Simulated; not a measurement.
## BaTe: the change of phonon heat capacity and phonon entropy with temperature

All results are calculated. Harmonic phonon free energy (zero-point part included), entropy and heat capacity at constant volume from interpolated force constants; periodic cell, basis, potentials, k mesh and filling as listed.

Structure of every row (space group Fm-3m, No. 225):
```
BaTe
1.0
      0.0000     3.4100     3.4100
      3.4100     0.0000     3.4100
      3.4100     3.4100     0.0000
Ba Te
1 1
Direct
  0.00000 0.00000 0.00000
  0.50000 0.50000 0.50000
```

Settings of every row: functional r2SCAN; dispersion none; potentials PAW; wave cutoff 300 eV; density cutoff 1200 eV; k mesh 4x4x4; k shift 0x0x0; occupations fixed; smearing width 0 eV; spin none; lower state search standard; SCF threshold exponent -9; phonon method finite displacements; phonon supercell 2x2x2; dipole term of polar modes included.

Limits: cutoff under the advised one; volume not checked for rest; no spin-orbit coupling, which can matter with elements this heavy.

| row | temperature (K) | phonon heat capacity (k_B/atom) | phonon entropy (k_B/atom) | phonon free energy (meV/atom) |
| --- | --- | --- | --- | --- |
| 1 | 160 | 2.822 | 3.864 | -9.39 |
| 2 | 240 | 2.919 | 5.03 | -40.3 |
| 3 | 320 | 2.954 | 5.876 | -78.03 |
| 4 | 400 | 2.97 | 6.537 | -120.89 |
| 5 | 480 | 2.979 | 7.079 | -167.88 |
| 6 | 560 | 2.985 | 7.539 | -218.31 |
| 7 | 640 | 2.988 | 7.937 | -271.68 |
| 8 | 720 | 2.99 | 8.29 | -327.64 |
| 9 | 800 | 2.992 | 8.605 | -385.89 |
| 10 | 880 | 2.993 | 8.89 | -446.21 |
| 11 | 960 | ? | ? | ? |

Question: what phonon heat capacity and phonon entropy should row 11 give?

Worked fit of phonon heat capacity. At high temperature a harmonic heat capacity falls short of its limit by a term in 1/T², so take t = (100 K / T)². The shown rows have t = 0.39062, 0.17361, 0.09766, 0.0625, 0.0434, 0.03189, 0.02441, 0.01929, 0.01562, 0.01291. Least squares give phonon heat capacity = 2.9993 − 0.4685 × t + 0.0372 × t² k_B/atom; a straight line predicts inner rows, each left out in turn, worse (root mean square 0.00058 against 0.0003 k_B/atom). The rows lie off it by 0.000, 0.000, 0.000, 0.000, 0.000, 0.001, 0.000, 0.000, 0.000, 0.000. The constant, 2.9993 k_B/atom, is to be held against the harmonic limit of 3 k_B an atom. The withheld row has t = 0.01085, so the fit gives 2.9993 − 0.4685 × (0.01085) + 0.0372 × (0.01085)² = 2.994 k_B/atom.

The calculation gave 2.994 k_B/atom. The fit meets it to the printed digit. This row lies beyond the range of the fit.

Worked fit of phonon entropy. Entropy rises as the heat capacity times the change of ln T, so take t = ln(T / 300 K). The shown rows have t = -0.6286, -0.2231, 0.0645, 0.2877, 0.47, 0.6242, 0.7577, 0.8755, 0.9808, 1.0761. Least squares give phonon entropy = 5.6887 + 2.93412 × t + 0.04084 × t² k_B/atom; a straight line predicts inner rows, each left out in turn, worse (root mean square 0.0099 against 0.0036 k_B/atom). The rows lie off it by 0.004, -0.006, -0.002, 0.001, 0.002, 0.003, 0.002, 0.001, -0.001, -0.003 (root mean square 0.0029 k_B/atom). The slope at t = 0, 2.93 k_B/atom, estimates the heat capacity at 300 K. The withheld row has t = 1.1632, so the fit gives 5.6887 + 2.93412 × (1.1632) + 0.04084 × (1.1632)² = 9.157 k_B/atom.

The calculation gave 9.15 k_B/atom. The fit lies 0.007 k_B/atom (0.13 % of the column's range) above it; its largest miss of a shown row is 0.006 k_B/atom. This row lies beyond the range of the fit.

The other values of row 11: phonon free energy -508.41 meV/atom.

Timing: the run behind this (2 atoms in its input) took 3.8 min of wall time on one thread of Intel Xeon 6975P-C (Granite Rapids). The host was shared, and the program was a development build.
